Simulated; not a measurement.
Take a crystal in which In has been replaced by Ga on all its sites, with the cell rescaled by a rough guess (in some cases also distorted within its space group) and nothing relaxed:

```
Ga As
1.0
     3.99389    0.00000    0.00000
    -1.99695    3.45881    0.00000
     0.00000    0.00000    6.56674
Ga As
2 2
Direct
  0.66667 0.33333 0.50059
  0.33333 0.66667 0.00059
  0.66667 0.33333 0.87491
  0.33333 0.66667 0.37491
```

Theory: DFT PBE, scalar-relativistic, plane waves, PAW.

Plane waves to 420 eV, a k mesh through Γ of 12×12×6 on the computed 4-atom cell and Gaussian smearing (0.02 eV); no spin polarisation.

Task: Will this cell want to expand or contract, and how hard?

Result: The pressure is 3.0 GPa (positive in compression), so the cell would expand.

Task: Is it a metal on this mesh?

Result: No: the gap is 0.50 eV, the least direct gap 0.50 eV.

Task: What is its energy against the elements in their standard states?

Result: -0.331 eV/atom at this unrelaxed geometry, with the elements in the same functional.

This wurtzite form isn't the usual stable structure of the compound.

Time and hardware: 3 timed runs behind this (inputs of 2 to 4 atoms) took 15 to 28 s of wall time each, on one thread (processor not recorded). Among them: PBE single point, 15 s. The program was a development build.
